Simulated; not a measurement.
Starting structure of a cell relaxation (symmetry kept):

```yaml
crystal:
  lattice:
    - [4.77372, 0.00000, 0.00000]
    - [0.00000, 4.77372, 0.00000]
    - [0.00000, 0.00000, 4.77372]
  atoms:
    - { symbol: Ca, position: [0.00000, 0.00000, 0.00000] }
    - { symbol: Sn, position: [0.00000, 0.50000, 0.50000] }
    - { symbol: Sn, position: [0.50000, 0.00000, 0.50000] }
    - { symbol: Sn, position: [0.50000, 0.50000, 0.00000] }
```

Level of theory: DFT LDA, scalar-relativistic, plane waves, PAW.

Cutoff 420 eV; k points 10×10×10 on the computed 4-atom cell (Γ-centred); Gaussian smearing, width 0.10 eV; no spin polarisation.

Question: What does it relax to?

Answer: The volume falls by 2.36 Å³/atom to 24.84 Å³/atom, and the energy falls by 33.0 meV/atom. Final structure:
```
CELL_PARAMETERS angstrom
4.63164 0.00000 0.00000
0.00000 4.63164 0.00000
0.00000 0.00000 4.63164
ATOMIC_POSITIONS crystal
Ca 0.00000 0.00000 0.00000
Sn 0.00000 0.50000 0.50000
Sn 0.50000 0.00000 0.50000
Sn 0.50000 0.50000 0.00000
```

Course of the relaxation (steps run on the plane waves of an earlier cell, and the basis is chosen afresh near the end, so energy and pressure can step there; trial steps that raised the energy were taken back; energies are free energies):

```csv
step,E − E_final (meV/atom),P (GPa),V (Å³/atom)
1,33.0,-4.11,27.20
2,0.9,0.97,24.43
3,-0.2,-0.16,24.91
4,-0.3,-0.01,24.84
5,0.0,-0.01,24.84
```

The LDA cell relaxation behind this (4 atoms in its input) took 45 s of wall time on one thread (processor not recorded). The program was a development build.
